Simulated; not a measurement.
## MnHg: enthalpy against pressure

MnHg, Pm-3m, a = 3.324 Å. The structure is a COD entry; whether it is the stable form wasn't checked. The program: PBE, PAW, 420 eV, Γ-centred 12×12×12 mesh on 2 atoms, Gaussian smearing 0.10 eV; collinear spin, largest moment 3.9 μB. Cell and atoms are relaxed at each pressure, and no other structure is tried, so the rows at high pressure may lie past a change of phase. y is the enthalpy over the state at zero pressure; there V0 = 18.368 Å³/atom. The pressures are the targets, met within 0.05 GPa.

```tsv
P (GPa)	y (eV/atom)
-1.0	-0.1154
0.0	0.0000
1.0	0.1141
4.0	0.4480
12.0	1.2866
25.0	?
50.0	4.7359
90.0	7.8853
```

Task: Fit y = c1 P + c2 P² + c3 P³ to the other rows, say what c1 and c2 mean, and predict the missing value.

Result: Least squares on the rows shown. y = 0.11266 P − 0.00045965 P² + 2.0156×10⁻⁶ P³. Since dH/dP = V, c1 is V0: 0.11266 eV/GPa × 160.2 = 18.048 Å³ against 18.368; c2 = −V0/(2B0) gives B0 = 123 GPa, where a Birch–Murnaghan fit to the volumes of the same runs (not shown) gives 75 GPa: a cubic over this range folds the higher terms into c2. Above P = −c2/(3 c3) = 76 GPa the cubic's slope, the volume, would rise with pressure, so the form fails there. At P = 25.0 the fit asked for gives 2.5607 eV/atom. The run gave 2.5438 eV/atom, so the fit is 0.0169 eV/atom too high, 0.21 % of the span of the series, against an rms of 0.0025 eV/atom on the fitted rows. With a term in P⁴ added, a fit to the same known rows predicts 2.5339 eV/atom, a smaller miss on the other side. The records add, with no proof that it causes the miss: the moment goes from 3.65 to 3.29 μB between the run one row up and this one. Also, this row ran on the mesh 14×14×14, its neighbour on 12×12×12, which can shift it a little.

The largest moment runs from 2.47 to 3.95 μB along the series, so B0 and B0′ hold the change of the moment too.

Only parallel moments were tried here. The mesh isn't the same in all rows (12×12×12, 14×14×14). Spin–orbit coupling is left out, which can shift energies with elements as heavy as these.

Time and hardware: 8 of the runs behind this (inputs of 2 atoms) took 34 to 75 s of wall time each (median 41 s), on one thread of Arm Neoverse V1 or Intel Xeon at 2.5 GHz (Skylake/Cascade Lake). Among them: PBE cell relaxation, 75 s. Launch command: `dft run input.yaml --threads 1 --pin off --max-ram 2560MiB --backend cpu --events-out ev --progress --plain --runs-dir out`. The hosts were shared, so the times are rough. The program was a development build.
